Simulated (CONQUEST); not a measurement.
The system is AlAs.

```xyz
4
Lattice="4.0028 0.0000 0.0000 0.0000 4.0028 0.0000 0.0000 0.0000 5.6608" Properties=species:S:1:pos:R:3 pbc="T T T"
As    0.0000    2.0014    1.4152
As    2.0014    0.0000    4.2456
Al    0.0000    0.0000    0.0000
Al    2.0014    2.0014    2.8304
```

Program: CONQUEST 1.3. Alike in all runs: task single point; cell as given.

**Question.** Order these runs on this cell by their pressure, lowest first.
A. level PBE; potentials or basis PseudoDojo NC PBE, SZ, grid cutoff 120 Ha; spin off; k mesh 7 × 7 × 5; smearing fermi-dirac 0.05 eV
B. level PBEsol; potentials or basis PseudoDojo NC PBE, DZP, grid cutoff 80 Ha; spin collinear, ferrimagnetic start; k mesh 6 × 6 × 4; smearing fermi-dirac 0.1 eV
C. level PBE; potentials or basis PseudoDojo NC PBE, DZ, grid cutoff 120 Ha; spin off; k mesh 7 × 7 × 5; smearing fermi-dirac 0.05 eV
D. level PBE; potentials or basis PseudoDojo NC PBE, SZP, grid cutoff 120 Ha; spin off; k mesh 6 × 6 × 4; smearing fermi-dirac 0.05 eV

**Answer.** B (1.4 GPa), C (4.6 GPa), D (6.4 GPa), A (8.0 GPa).

Caveats: the basis of atomic orbitals isn't converged, which shifts pressures, moduli and gaps; the atomic basis is small (some runs); the run breaks the cell's symmetry a little (some runs); the box holds several primitive cells, so bands are folded and the points are those of the box's own zone (some runs); the potentials were made for another functional, which shifts forces and pressure (some runs).

Wall time of the runs: PBE single point (3 runs), 11 to 23 s each; PBEsol single point, 81 s. They ran on one thread of various Intel Xeon processors. Launch command: `Conquest`. This isn't a like-for-like benchmark. The hosts were shared with other jobs, which can slow a run.
